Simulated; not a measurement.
The system is CuO.

```
CELL_PARAMETERS angstrom
4.16094 0.00000 0.00000
0.00000 4.16094 0.00000
0.00000 0.00000 3.88764
ATOMIC_POSITIONS crystal
Cu 0.50000 0.00000 0.50000
Cu 0.00000 0.50000 0.50000
Cu 0.00000 0.00000 0.00000
O 0.00000 0.00000 0.50000
O 0.50000 0.00000 0.00000
O 0.00000 0.50000 0.00000
```

Measurements of this composition are mostly on another form, of space group No. 15.

Base run:

```yaml
Program: an electronic-structure code
Functional: r2SCAN
Potentials_or_basis: built-in PAW
Cutoff: "500 eV (not typed: the program's choice for these potentials)"
k_mesh: 7 × 7 × 7
Occupations: fermi-dirac, width 0.05 eV
Spin: no spin polarisation
```

Its results: band gap on the k mesh none (metal or under the smearing width); pressure -4.8 GPa.

Task: The run is repeated on the same cell with these changes: functional from r2SCAN to PBEsol; cutoff from 500 eV (not typed: the program's choice for these potentials) to 420 eV (not typed: the program's choice for these potentials); hubbard terms from none to Cu d U = 4.5 eV; hubbard projectors from none to ortho-atomic (the default). What comes out?

Result: Band gap on the k mesh none (metal or under the smearing width); pressure -3.0 GPa.

Several settings changed at once, so the effect can't be laid on one alone.

Caveats: an odd number of electrons without spin polarisation forces a metal; a magnetic or distorted state may lie lower; the run has no spin polarisation; the PAW data sets come from PBE, with cores solved anew for the run's functional, which leaves a small shift of forces and pressure; semilocal functionals often make such compounds metallic where correlation or magnetic order opens a gap, which also shifts bond lengths (some runs); U without spin polarisation on a metal has little footing (some runs).

Wall-clock times with 6 atoms in the input: PBEsol+U band structure, 14 s; r2SCAN band structure, 21 s. They ran on 2 threads of Arm Neoverse V1. Launch command: `dft run input.yaml --threads 2 --pin off --max-ram 5632MiB --backend cpu --events-out ev --progress --plain --runs-dir out`. This isn't a like-for-like benchmark. The hosts were shared with other jobs. The program was a development build.
